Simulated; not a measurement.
V2H: strain energy, fitted

V2H, C2/m, a = 4.423 Å, b = 2.932 Å, c = 4.427 Å, β = 97.2°. The structure is a COD entry; whether it is the stable form wasn't checked. The program: r2SCAN, PAW, 500 eV, Γ-centred 8×12×8 mesh on 6 atoms, Gaussian smearing 0.10 eV; no spin polarisation. Series: uniaxial strain along c, with a, b and atoms relaxed; x is the strain in per cent. y is the free energy over the unstrained cell, V0 = 9.493 Å³/atom.

```tsv
x (%)	y (meV/atom)
-4.0	9.44
-2.0	2.08
0.0	0.00
2.0	?
4.0	7.90
```

Task: Fit y = c2 x² + c3 x³ to the other rows, turn c2 into a modulus, and predict the missing energy.

Result: Least squares on the rows shown. y = 0.5405 x² − 0.01186 x³. In eV per unit strain² c2 is 5.405; this is Young's modulus along the axis (E = ½ Y V0 ε²): 2 × 5.405 × 160.2 / (9.493) = 182 GPa. The unstrained cell keeps some stress along the strain, worth a slope of 0.06 meV/atom per %, which the form leaves out. At x = 2.0 the fit asked for gives 2.07 meV/atom. The run gave 2.05 meV/atom, so the fit is 0.02 meV/atom too high, within the rms miss on the fitted rows (0.10 meV/atom).

Cost: 5 runs of about 22 core-minutes in all, on Arm Neoverse V2 (shared hosts).